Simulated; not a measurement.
CrCuO2: relaxation

The command:

```bash
dft run input.yaml --threads 2 --pin off --max-ram 4096MiB --backend cpu --events-out ev --progress --plain --runs-dir out
```

The input file (plane waves):

```yaml
crystal:
  lattice:
    - [1.50050542, 0.86632059, 5.75292989]
    - [-3.00101083, 1.73264118, 11.50585978]
    - [0.0, -1.73263109, 5.75292989]
  atoms:
    - { symbol: Cu, position: [0.0, 0.0, 0.0] }
    - { symbol: Cu, position: [0.0, 0.5, 0.0] }
    - { symbol: O, position: [0.10792, 0.05396, 0.10792] }
    - { symbol: O, position: [0.10792, 0.55396, 0.10792] }
    - { symbol: O, position: [0.89208, 0.44604, 0.89208] }
    - { symbol: O, position: [0.89208, 0.94604, 0.89208] }
    - { symbol: Cr, position: [0.5, 0.25, 0.5] }
    - { symbol: Cr, position: [0.5, 0.75, 0.5] }
kpoints:
  mp_grid: { grid: [7, 4, 7], shift: [0, 0, 0] }
magnetization:
  spin_polarized: true
scf:
  occupations: { method: fermi_dirac, width: 0.0116 }
  lower_state_search: "off"
hamiltonian:
  pseudopotentials: { kind: paw }
  xc: pbe
  hubbard:
    projectors: all-electron-ortho-atomic
    sites:
      - { species: Cr, l: d, u_eff: 5.64 }
      - { species: Cu, l: d, u_eff: 5.73 }
basis:
  ecutwfc: 420
  fft_grid_basis: typed
relax:
  max_steps: 80
  cell: { p_target: 20.0 }
  f_tol: 0.03
output:
  forces: true
  stress: true
  eigenvalues: true
  bader: true
  populations: true
  elf: true
  write_potential: true
  volumetric_format: npy
  dos:
    e_range: [-12, 8]
    de: 0.05
    projected: { site_lists: { Cr: [Cr], Cu: [Cu], O: [O] } }
checkpoint:
  read: saved_state
```

Origin of the cell: a database entry, scaled a little.

The saved state is a converged single point of the same cell, with its larger moments on Cr7 up, Cr8 up.

Steps («new basis» is an SCF on plane waves selected anew at the same cell):

```csv
step,ΔH (meV/atom),max force component (eV/Å),P (GPa),volume (Å³),SCF iterations,step was
1,0.0,0.227,5.04,89.74,8,accepted
2,-40.4,0.098,15.96,84.38,9,accepted
3,-43.6,0.055,20.05,83.04,7,accepted
4,-43.6,0.017,20.00,83.12,5,accepted
5,-43.6,0.000,20.00,83.13,5,accepted
6,-41.4,0.001,19.62,83.13,9,new basis
7,-41.5,0.001,20.01,82.98,5,accepted
8,-41.4,0.002,20.00,82.98,7,new basis
```

Before:

Space group R-3m (No. 166); the run's cell has a = 6.008 Å, b = 12.016 Å, c = 6.008 Å, α = 28.92°, β = 28.92°, γ = 28.92°. Shortest distances: Cu–O 1.86 Å, Cr–O 2.01 Å, O–O 2.67 Å, Cr–Cr 3.00 Å, Cu–Cu 3.00 Å, Cr–Cu 3.36 Å.

The relaxed structure.

Space group R-3m (No. 166); the run's cell has a = 5.931 Å, b = 11.862 Å, c = 5.931 Å, α = 28.32°, β = 28.32°, γ = 28.32°. Shortest distances: Cu–O 1.83 Å, Cr–O 1.96 Å, O–O 2.63 Å, Cu–Cu 2.90 Å, Cr–Cr 2.90 Å, Cr–Cu 3.30 Å.

```yaml
crystal:
  lattice:
    - [1.45092, 0.83765, 5.68945]
    - [-2.90165, 1.67527, 11.37886]
    - [0.00003, -1.67536, 5.68945]
  atoms:
    - { symbol: Cu, position: [0.00000, 0.00000, 0.00000] }
    - { symbol: Cu, position: [0.00000, 0.50000, 0.00000] }
    - { symbol: O, position: [0.10722, 0.05360, 0.10722] }
    - { symbol: O, position: [0.10722, 0.55360, 0.10722] }
    - { symbol: O, position: [0.89278, 0.44640, 0.89278] }
    - { symbol: O, position: [0.89278, 0.94640, 0.89278] }
    - { symbol: Cr, position: [0.50000, 0.25000, 0.50000] }
    - { symbol: Cr, position: [0.50000, 0.75000, 0.50000] }
```

* Enthalpy lowered by: 41.4 meV/atom
* Volume change: -7.54 %
* Final pressure: 20.00 GPa
* Relaxation steps listed: 8
* Gap on the mesh: 2.45 eV
* Site moments at the end (small spheres, which read low): Cr7 +2.5, Cr8 +2.5 μB
* Total moment: 6.00 μB

Caveats: the magnetic state was chosen at the start cell and may not be the lowest after relaxing; the relaxation held the start's symmetry, so the end may be a saddle point.

Time: 260 s of wall time on 2 CPU thread(s) of a shared host, from a saved density.
